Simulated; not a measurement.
## Si7Ge: equilibrium cell

Method: plane-wave DFT with PAW (420 eV, 500 eV for r²SCAN). Each run relaxes cell and atoms to zero pressure from this start:

```
Si Ge
1.0
     5.46540    0.00000    0.00000
     0.00000    5.46540    0.00000
     0.00000    0.00000    5.46540
Si Ge
7 1
Direct
  0.25262 0.25262 0.25262
  0.00000 0.50000 0.50000
  0.50000 0.50000 0.00000
  0.50000 0.00000 0.50000
  0.74738 0.25262 0.74738
  0.74738 0.74738 0.25262
  0.25262 0.74738 0.74738
  0.00000 0.00000 0.00000
```

The Γ-centred k-mesh is 8×8×8 and the occupation rule is Gaussian smearing, 0.02 eV. The spin treatment is unpolarised.

Lengths are those of the conventional cell, space group P-43m.

```csv
functional,a (Å),volume (Å³/atom),gap on mesh (eV)
LDA,5.425,19.96,0.26
PBE,5.501,20.80,0.42
r2SCAN,5.468,20.44,0.59
```

Question: What does PBEsol give?

Answer: It gives:

```tsv
functional	a (Å)	volume (Å³/atom)	gap on mesh (eV)
PBEsol	5.459	20.34	0.28
```

Cost: 4 runs of about 10 core-minutes in all, on AMD EPYC (Zen 3) (shared hosts).